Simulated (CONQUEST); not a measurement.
Wanted: the native input for a CONQUEST 1.3 run.

```
Task                  : relaxation of cell and atoms
Functional            : PBEint
Potentials or basis   : PseudoDojo NC PBEsol, DZP, grid cutoff 80 Ha
k mesh                : 4 × 4 × 4
Occupations           : fermi-dirac, width 0.1 eV
Spin                  : no spin polarisation
Solver                : diagonalisation
Max steps of the ions : 25
SCF tolerance         : 1e-06
Cell optimisation     : edges and atoms together
```

TlI:

```xyz
2
Lattice="4.1980 0.0000 0.0000 0.0000 4.1980 0.0000 0.0000 0.0000 4.1980" Properties=species:S:1:pos:R:3 pbc="T T T"
Tl    0.0855    0.0455    0.0685
I     2.1179    1.9088    1.9239
```

The cell isn't the ideal one: atoms moved at random, drawn with an rms of 0.15 Å.

One way to write it, as run:

Conquest_input

```
IO.Title TlI
IO.Coordinates coords.dat
IO.FractionalAtomicCoords F
IO.Iprint 2
IO.Iprint_init 1
General.NumberOfSpecies 2
General.PseudopotentialType hamann
General.FunctionalType -60062
General.DifferentFunctional T
AtomMove.TypeOfRun cg
Grid.GridCutoff 80
DM.SolutionMethod diagon
Diag.MPMesh T
Diag.GammaCentred T
Diag.MPMeshX 4
Diag.MPMeshY 4
Diag.MPMeshZ 4
Diag.kT 0.00367493
minE.SCTolerance 1e-6
SC.MaxIters 100
IO.AtomChargeOutput T
AtomMove.NumSteps 25
AtomMove.WriteExtXYZ T
AtomMove.OutputFreq 1
AtomMove.WriteXSF F
AtomMove.MaxForceTol 1e-3
AtomMove.OptCell T
AtomMove.OptCellMethod 3
AtomMove.StressTolerance 0.2
AtomMove.CGLineMin safe
%block ChemicalSpeciesLabel
1 204.380 Tl
2 126.900 I
%endblock
```

coords.dat

```
    7.9330702712     0.0000000000     0.0000000000
    0.0000000000     7.9330702712     0.0000000000
    0.0000000000     0.0000000000     7.9330702712
2
  0.1616045745   0.0859151510   0.1294121753 1 T T T
  4.0022656841   3.6071432531   3.6356071092 2 T T T
```

Potentials or basis: PseudoDojo NC PBEsol, DZP, grid cutoff 80 Ha.

Launch:

```sh
$ Conquest
```

It gave:

```
Relaxed volume                         : 37.04 Å³/atom
Relaxed cell                           : a = 4.173 Å, b = 4.203 Å, c = 4.224 Å, α = 90.00°, β = 90.00°, γ = 90.00°
Space group after relaxing (to 0.05 Å) : Pmm2 (No. 25)
Energy gained by relaxing              : 12.5 meV/atom
Ionic steps                            : 6
Pressure after relaxing                : 0.0 GPa
Largest force after relaxing           : 0.031 eV/Å
Band gap on the k mesh                 : 1.61 eV, indirect (least direct gap 1.99 eV)
Mulliken charges                       : Tl +0.15; I -0.15 e
```

Caveat: the potentials were made for another functional, which shifts forces and pressure; Mulliken charges move with the basis; only the three edges of the box relax, its angles stay right; the DZP basis gives volumes some 2 % larger than converged bases do, and moduli off by several per cent; spin-orbit coupling is left out, which as a rule narrows the gap of such compounds by several tenths of an eV; the basis of atomic orbitals isn't converged, which shifts pressures, moduli and gaps.

Run time: 3.4 min on 1 thread of Intel(R) Xeon(R) Platinum 8259CL CPU @ 2.50GHz (Skylake/Cascade Lake), with other jobs on the host, peak memory 0.23 GiB.
